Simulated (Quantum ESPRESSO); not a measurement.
The system is PbO (Litharge).

```xyz
4
Lattice="3.9900 0.0000 0.0000 0.0000 3.9900 0.0000 0.0000 0.0000 5.0100" Properties=species:S:1:pos:R:3 pbc="T T T"
Pb    1.9950    0.0000    3.8076
Pb    0.0000    1.9950    1.2024
O     1.9950    1.9950    0.0000
O     0.0000    0.0000    0.0000
```

Base run:

| Item | Value |
| --- | --- |
| Program | Quantum ESPRESSO 7.5 |
| Functional | AM05 |
| Potentials or basis | GBRV 1.5 PBE |
| Cutoff | 612 eV |
| Density cutoff | 4898 eV |
| k mesh | 6 × 6 × 4, shifted |
| Occupations | fermi-dirac, width 0.05 eV |
| Spin | no spin polarisation |

Its results: pressure -0.2 GPa; largest force 0.370 eV/Å; electronic dielectric tensor (diagonal) 6.87, 6.87, 6.25.

Task: After a change of settings the same cell gave: pressure 2.7 GPa; largest force 0.045 eV/Å; electronic dielectric tensor (diagonal) 6.82, 6.82, 6.23. Which change was it?
A. functional from AM05 to LDA; potentials or basis from GBRV 1.5 PBE to GBRV 1.5 LDA
B. functional from AM05 to PBEsol; potentials or basis from GBRV 1.5 PBE to GBRV 1.5 PBEsol
C. functional from AM05 to BLYP
D. functional from AM05 to PBE

Result: D.

PBE binds less tightly than AM05, so the same cell stands under more pressure.

Caveats: the potentials were made for another functional, which shifts forces and pressure (some runs).

Not every run made on this cell is shown here.

Run times: 6 timed runs behind this (inputs of 4 atoms) needed 8.7 to 10 min of wall time each (median 9.4 min), on one thread of Intel Xeon at 2.5 GHz (Skylake/Cascade Lake). The hosts were shared with other jobs.
